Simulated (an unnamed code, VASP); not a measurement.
**CsH in VASP and in the unnamed code**

INCAR

```
PREC = Accurate ; ENCUT = 520
EDIFF = 1E-7 ; ISMEAR = -1
SIGMA = 0.05 ; LREAL = False
LASPH = True ; NELM = 80
ALGO = Normal ; ISIF = 2
LWAVE = False ; LCHARG = False
GGA = PE ; NBANDS = 12
```

The input KPOINTS:

```
regular mesh
0
Gamma
  7 7 7
```

Contents of POSCAR:

```
CsH
1.0
    3.8184085400      0.0000000000      0.0000000000
    0.0000000000      3.8184085400      0.0000000000
    0.0000000000      0.0000000000      3.8184085400
Cs H
1 1
Direct
   -0.0164860000     -0.0001860000     -0.0047650000
    0.5032380000      0.4934580000      0.5053770000
```

File input.yaml:

```yaml
crystal:
  lattice:
    - [3.81840854, 0.0, 0.0]
    - [0.0, 3.81840854, 0.0]
    - [0.0, 0.0, 3.81840854]
  atoms:
    - { symbol: Cs, position: [-0.016486, -0.000186, -0.004765] }
    - { symbol: H, position: [0.503238, 0.493458, 0.505377] }
hamiltonian:
  xc: pbe
  pseudopotentials: { kind: paw }
kpoints:
  mp_grid: { grid: [7, 7, 7] }
scf:
  occupations: { method: fermi_dirac, width: 0.05 }
output:
  forces: true
  stress: true
  eigenvalues: true
```

Change from the starting cell: atoms moved at random, drawn with an rms of 0.05 Å.

Alike in both runs: task single point; functional PBE; k mesh 7 × 7 × 7; occupations fermi-dirac, width 0.05 eV; no spin polarisation.

|  | VASP | unnamed code |
| --- | --- | --- |
| version | VASP 6.6.1 | unnamed code |
| potentials or method | VASP PAW PBE potentials, release 64 (Cs_sv, H) | unnamed-code PAW |
| plane-wave cutoff (eV) | 520 | 420 |
| valence electrons in the cell | 10 | 10 |

|  | VASP | unnamed code | unnamed code less VASP |
| --- | --- | --- | --- |
| gap on the k mesh at the Fermi level (eV) | 3.06 | 3.08 | +0.026 |
| least direct gap on the mesh (eV) | 3.17 | 3.18 | +0.013 |
| pressure (GPa) | 0.4 | 0.4 | -0.04 |
| rms of the force components (eV/Å) | 0.019 | 0.018 | -0.0003 |

Atom by atom the forces differ by 0.000 eV/Å (rms over components).

Caveats: spin-orbit coupling is left out, which moves the levels of the heavy elements; an odd mesh through Γ misses points on the zone boundary, where band edges often lie (VASP); odd divisions of the mesh miss points on the zone boundary, where band edges often lie, so the gap on the mesh can be too wide (unnamed code).

Run times:

|  | VASP | unnamed code |
| --- | --- | --- |
| wall time | not given | 6.1 s |
| run on | 1 core | 1 thread |
| processor | Intel Xeon 6975P-C (Granite Rapids) | Intel Xeon at 2.3 GHz |
| launch command | `mpirun -np 1 vasp_std > vasp.out` | `dft run input.yaml --threads 1 --pin off --max-ram 3584MiB --backend cpu --events-out ev --progress --plain --runs-dir out` |

Each time is that of a single run on a host shared with other jobs, which can slow it. A time includes anything else that the run computed. The unnamed code was a development build. These times show the scale of the cost.
